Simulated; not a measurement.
# MnBr2: levels along high-symmetry lines

```
Mn Br
1.0
     3.82000    0.00000    0.00000
    -1.91000    3.30822    0.00000
     0.00000    0.00000    6.19000
Mn Br
1 2
Cartesian
  0.0000 0.0000 0.0000
  0.0000 2.2055 1.5475
  1.9100 1.1027 4.6425
```

Atom numbers follow the list: Mn1, Br2, Br3.

Conventional cell: a = 3.820 Å, b = 3.820 Å, c = 6.190 Å, α = 90.00°, β = 90.00°, γ = 120.00°. Mn (atom 1) has 6 Br at 2.69 Å as nearest neighbours. Around Br (atom 2) lie 3 Mn at 2.69 Å.

The cell is COD entry 9009109, as deposited and not checked against the literature; nothing was relaxed. Its inner coordinates are ideal values, not refined ones.

The magnetic state is the one reached from the start moments; no search over orders was made, so it needn't be the ground state.

These are results of an electronic-structure code, DFT, PBE, all-electron LAPW, scalar-relativistic, not measurements.

Sampling and basis: a Γ-centred 10×10×6 k mesh, Fermi–Dirac smearing of 0.05 eV, basis error target 1 meV/atom, spin-polarised from start moments Mn1 4 μB, ending with a cell moment of 5.00 μB.

Points in fractions of the reciprocal vectors of this cell: Γ (0, 0, 0), M (0.5, 0, 0), K (0.333, 0.333, 0), A (0, 0, 0.5), L (0.5, 0, 0.5), H (0.333, 0.333, 0.5). The path joins them by straight lines in the order Γ–M–K–Γ–A–L–H–A–L; legs that retrace an earlier one aren't tabulated. Energies are in eV from the top of the valence band.

(1) List the spin-down levels at L between -8 and 6 eV.

(2) List the spin-down levels at K between -8 and 6 eV.

(3) List the spin-up levels at L between -8 and 6 eV.

(4) What is the band gap?

## Answers

(1) -4.71, -4.30, -2.47, -2.46, -2.24, -2.18, 1.44, 2.26, 2.34, 2.79, 3.01, 4.90, 5.39.

(2) -4.21, -3.57 (×2), -2.86, -2.73 (×2), 2.05, 2.22 (×2), 2.66 (×2), 5.39.

(3) -5.20, -4.51, -3.60, -3.51, -2.43, -2.37, -2.35, -2.08, -1.92, -0.33, -0.26, 3.79, 5.03.

(4) 1.43 eV, indirect from A (0, 0, 0.5) to M (0.5, 0, 0).

Time and hardware: the run behind this (3 atoms in its input) needed 2.1 min of wall time on one thread (processor not recorded). The program was a development build.
